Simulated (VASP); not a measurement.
Wanted: the native input for a VASP 6.6.1 run.

* Task: band structure
* Functional: LDA
* Potentials or basis: VASP PAW LDA potentials, release 64 (Sn_d, Sr_sv, O)
* Cutoff: 520 eV
* k mesh: 4 × 4 × 4
* Occupations: fermi-dirac, width 0.05 eV
* Spin: spin-orbit coupling, no magnetisation
* Further INCAR settings: ALGO = Normal; EDIFF = 1e-06; NBANDS = 65

Crystal: Sr3SnO.

```xyz
5
Lattice="5.1200 0.0000 0.0000 0.0000 5.1200 0.0000 0.0000 0.0000 5.1200" Properties=species:S:1:pos:R:3 pbc="T T T"
Sn    0.0000    0.0000    0.0000
Sr    2.5600    2.5600    0.0000
Sr    2.5600    0.0000    2.5600
Sr    0.0000    2.5600    2.5600
O     2.5600    2.5600    2.5600
```

The input as run:

POSCAR

```
Sr3SnO
1.0
    5.1200000000      0.0000000000      0.0000000000
    0.0000000000      5.1200000000      0.0000000000
    0.0000000000      0.0000000000      5.1200000000
Sn Sr O
1 3 1
Direct
    0.0000000000      0.0000000000      0.0000000000
    0.5000000000      0.5000000000      0.0000000000
    0.5000000000      0.0000000000      0.5000000000
    0.0000000000      0.5000000000      0.5000000000
    0.5000000000      0.5000000000      0.5000000000
```

INCAR.step1

```
SYSTEM = Sr3SnO
PREC     = Accurate       ! precision mode
ENCUT    = 520            ! plane-wave cutoff, eV
EDIFF    = 1E-6           ! SCF threshold, eV
ISMEAR   = -1             ! smearing method
SIGMA    = 0.05           ! smearing width, eV
LREAL    = .False.        ! projectors in reciprocal space
LASPH    = .True.         ! aspherical terms in the spheres
NELM     = 60             ! most SCF steps
ALGO     = Normal         ! electronic algorithm
ISIF     = 2              ! what is computed and relaxed
LWAVE    = .False.        ! write WAVECAR
LCHARG   = .True.         ! write CHGCAR
MAGMOM   = 0 0 0 0 0 0 0 0 0 0 0 0 0 0 0 ! initial moments
LORBIT   = 11             ! projections on sites
LSORBIT  = .True.         ! spin-orbit coupling
GGA_COMPAT= .False.      
NBANDS   = 65             ! bands
```

KPOINTS.step1

```
Automatic mesh
0
Gamma
  4 4 4
  0 0 0
```

INCAR.step2

```
SYSTEM = Sr3SnO
PREC     = Accurate       ! precision mode
ENCUT    = 520            ! plane-wave cutoff, eV
EDIFF    = 1E-6           ! SCF threshold, eV
ISMEAR   = 0              ! smearing method
SIGMA    = 0.05           ! smearing width, eV
LREAL    = .False.        ! projectors in reciprocal space
LASPH    = .True.         ! aspherical terms in the spheres
NELM     = 60             ! most SCF steps
ALGO     = Normal         ! electronic algorithm
ISIF     = 2              ! what is computed and relaxed
LWAVE    = .False.        ! write WAVECAR
LCHARG   = .False.        ! write CHGCAR
MAGMOM   = 0 0 0 0 0 0 0 0 0 0 0 0 0 0 0 ! initial moments
LORBIT   = 11             ! projections on sites
LSORBIT  = .True.         ! spin-orbit coupling
GGA_COMPAT= .False.      
NBANDS   = 65             ! bands
ICHARG   = 11             ! starting density
```

KPOINTS.step2

```
path GXMGRX,MR
15
line-mode
reciprocal
 0.0000000000  0.0000000000  0.0000000000  G
 0.0000000000  0.5000000000  0.0000000000  X

 0.0000000000  0.5000000000  0.0000000000  X
 0.5000000000  0.5000000000  0.0000000000  M

 0.5000000000  0.5000000000  0.0000000000  M
 0.0000000000  0.0000000000  0.0000000000  G

 0.0000000000  0.0000000000  0.0000000000  G
 0.5000000000  0.5000000000  0.5000000000  R

 0.5000000000  0.5000000000  0.5000000000  R
 0.0000000000  0.5000000000  0.0000000000  X

 0.5000000000  0.5000000000  0.0000000000  M
 0.5000000000  0.5000000000  0.5000000000  R
```

Potentials or basis: VASP PAW LDA potentials, release 64 (Sn_d, Sr_sv, O).

Run with:

```bash
$ cat potpaw_LDA.64/Sn_d/POTCAR potpaw_LDA.64/Sr_sv/POTCAR potpaw_LDA.64/O/POTCAR > POTCAR
$ cp INCAR.step1 INCAR
$ cp KPOINTS.step1 KPOINTS
$ mpirun -np 1 vasp_ncl > vasp.out
$ cp INCAR.step2 INCAR
$ cp KPOINTS.step2 KPOINTS
$ mpirun -np 1 vasp_ncl > vasp.out
```

Wall time 26 min on 1 thread of Intel(R) Xeon(R) Platinum 8488C (Sapphire Rapids), on a shared host, peak memory 1.1 GiB.
